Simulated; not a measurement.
## Several inputs for K2SO4

Cell: a computed structure from the Materials Project (it need not be an observed phase).

Space group C2/c (No. 15); a = 6.0304, b = 9.9646, c = 8.0297 Å, β = 90.19°.

| site | Wyckoff | site symmetry | x | y | z |
| --- | --- | --- | --- | --- | --- |
| K1 | 4e | 2 | 0.5000 | 0.8080 | 0.7500 |
| K3 | 4a | -1 | 0.0000 | 0.0000 | 0.5000 |
| S | 4e | 2 | 0.5000 | 0.1493 | 0.7500 |
| O7 | 8f | 1 | 0.4870 | 0.2356 | 0.9010 |
| O11 | 8f | 1 | 0.2981 | 0.0609 | 0.7410 |

One atom of each set is listed; the run and its k-mesh use a cell of 14 atoms with edges of 5.82, 5.82, 8.03 Å.

Reference run. All values are calculated (DFT, PBE, plane waves and PAW, scalar-relativistic, 420 eV cutoff, Γ-centred 5×5×3 k-points, Fermi–Dirac smearing 0.02 eV), not measured.

It gives V_zz (10²¹ V/m²) O11 13.49 (η 0.06), K1 1.14 (η 0.24), S -0.54 (η 0.96), among others. Each of these runs changes the input as listed (caps on SCF iterations aside):

A. scf.convergence.dr2_threshold: not typed → 1e-16
B. scf.occupations.method: fermi_dirac → methfessel_paxton; scf.occupations.width: 0.02 → 0.025

(1) Which of these changes matter for the gradients?

Answers

(1) 

```json
{"run": "A", "O11 V_zz (η)": "13.49 (0.06)", "K1 V_zz (η)": "1.14 (0.24)", "S V_zz (η)": "-0.54 (0.96)", "largest change of a gradient tensor, all atoms": "0.00", "note": "converged"}
{"run": "B", "O11 V_zz (η)": "13.49 (0.06)", "K1 V_zz (η)": "1.14 (0.24)", "S V_zz (η)": "-0.54 (0.96)", "largest change of a gradient tensor, all atoms": "0.00", "note": "converged"}
```

None of them moves a gradient tensor by more than 0.01. Run A holds an SCF threshold far outside the usual range, which doesn't reach the result here.

On the reference run: The largest force is 0.3 eV/Å, so the atoms aren't at the calculated equilibrium and relaxing them would move these values.

Timing: 3 timed runs behind this (inputs of 14 atoms) needed 25 to 33 s of wall time each, on one thread of Arm Neoverse V2. Launch command: `dft run input.yaml --threads 1 --pin off --max-ram 2560MiB --backend cpu --events-out ev --progress --plain --runs-dir out`. The hosts were shared, and the program was a development build.
